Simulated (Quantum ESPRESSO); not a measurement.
The system is AlP.

```
P Al
1.0
     0.00000    2.72550    2.72550
     2.72550    0.00000    2.72550
     2.72550    2.72550    0.00000
P Al
1 1
Direct
  0.75000 0.75000 0.75000
  0.00000 0.00000 0.00000
```

* Program: Quantum ESPRESSO 7.5
* Task: single point
* Functional: PBE
* Potentials or basis: SSSP 1.3 efficiency PBE
* Cutoff: 748 eV
* Density cutoff: 5987 eV
* k mesh: 8 × 8 × 8
* Occupations: fermi-dirac, width 0.05 eV
* Spin: no spin polarisation

On this cell: pressure 2.8 GPa; largest force zero by symmetry; band gap on the k mesh 1.57 eV, indirect (least direct gap 3.35 eV).

The same run follows on a disturbed copy (atoms moved at random, drawn with an rms of 0.05 Å):

```
CELL_PARAMETERS angstrom
0.00000 2.72550 2.72550
2.72550 0.00000 2.72550
2.72550 2.72550 0.00000
ATOMIC_POSITIONS crystal
P 0.76755 0.74862 0.73092
Al 0.00388 0.99124 0.99849
```

**Question.** What does the disturbed cell give?

**Answer.** The energy moves by +11.2 meV/atom; pressure 2.9 GPa; largest force 0.703 eV/Å; band gap on the k mesh 1.39 eV, indirect (least direct gap 3.18 eV).

Forces on the atoms (eV/Å):
```
P    0.311  0.163 -0.609
Al  -0.311 -0.163  0.609
```

Stress tensor (GPa, compression positive):
```
 2.95  2.08 -0.52
 2.08  2.99 -1.05
-0.52 -1.05  2.81
```

A k mesh can miss the band edges.

Time and hardware: of two timed runs behind this (PBE single point; inputs of 2 atoms), the shorter took 15 s of wall time and the longer 49 s, on one thread of Intel Xeon 6975P-C (Granite Rapids). Launch command: `OMP_NUM_THREADS=1 pw.x -in pw.in > pw.out`. The hosts were shared with other jobs, which can slow a run.
